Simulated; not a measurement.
# ZrMo2: equation of state with PBE

ZrMo2:

```
Mo Zr
1.0
     0.00000    2.39791    6.86216
     1.62405    0.00000    6.86216
     1.62405    2.39791    0.00000
Mo Zr
2 1
Cartesian
  1.6240 2.3979 9.2722
  1.6240 2.3979 4.4521
  0.0000 0.0000 0.0000
```

The cell comes from a database or a generator and needn't be the stable form of this composition.

| Property | Result |
| --- | --- |
| Program | unnamed code |
| Task | equation of state |
| Functional | PBE |
| Potentials or basis | built-in PAW |
| Cutoff | 420 eV |
| Density cutoff | 1680 eV |
| k mesh | 10 × 10 × 10 |
| Occupations | fermi-dirac, width 0.05 eV |
| Spin | no spin polarisation |

```
Equilibrium volume                        : 17.65 Å³/atom
Bulk modulus at fixed shape and positions : 182 GPa
Pressure derivative of the bulk modulus   : 4.1
```

Energy against volume, from the lowest point:
| volume (Å³/atom) | energy (meV/atom) |
| --- | --- |
| 16.747 | 27.51 |
| 17.103 | 9.10 |
| 17.459 | 0.25 |
| 17.816 | 0.00 |
| 18.172 | 7.53 |
| 18.528 | 22.09 |
| 18.885 | 42.99 |

All runs of the series together: 49 s on 2 threads of Arm Neoverse V1, on a shared host.

Caveat: the cell was scaled at fixed shape and fractional positions, which overstates the stiffness of a crystal with free parameters, most of all of layers and chains.
